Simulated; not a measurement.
**MnPt: single point with PBE**

MnPt:

```
CELL_PARAMETERS angstrom
2.83000 0.00000 0.00000
0.00000 2.83000 0.00000
0.00000 0.00000 3.66000
ATOMIC_POSITIONS crystal
Pt 0.50000 0.50000 0.50000
Mn 0.00000 0.00000 0.00000
```

```json
{"Program": "unnamed code", "Task": "single point", "Functional": "PBE", "Potentials or basis": "built-in PAW", "Cutoff": "420 eV (not typed: the program's choice for these potentials)", "k mesh": "8 × 8 × 6", "Occupations": "fermi-dirac, width 0.05 eV", "Spin": "collinear spin, ferromagnetic start", "Starting moments": "[0.0, 6.0] μB", "Fixed moment": "6 μB"}
```

```yaml
Pressure: 27.3 GPa
Net_moment: 6.00 μB per cell
Absolute_moment: 6.00 μB per cell
Site_moments: Pt +1.03; Mn +4.39 μB
```

Stress tensor (GPa, compression positive):
```
28.14  0.00  0.00
 0.00 28.14  0.00
 0.00  0.00 25.60
```

It took 5.2 s on 2 threads of Arm Neoverse V1, with other jobs on the host, peak memory 0.35 GiB.

Caveat: the total moment is fixed, so each spin has its own Fermi level; the thresholds are loose for stress. Spin-orbit coupling is left out, which matters for the levels of Pt.
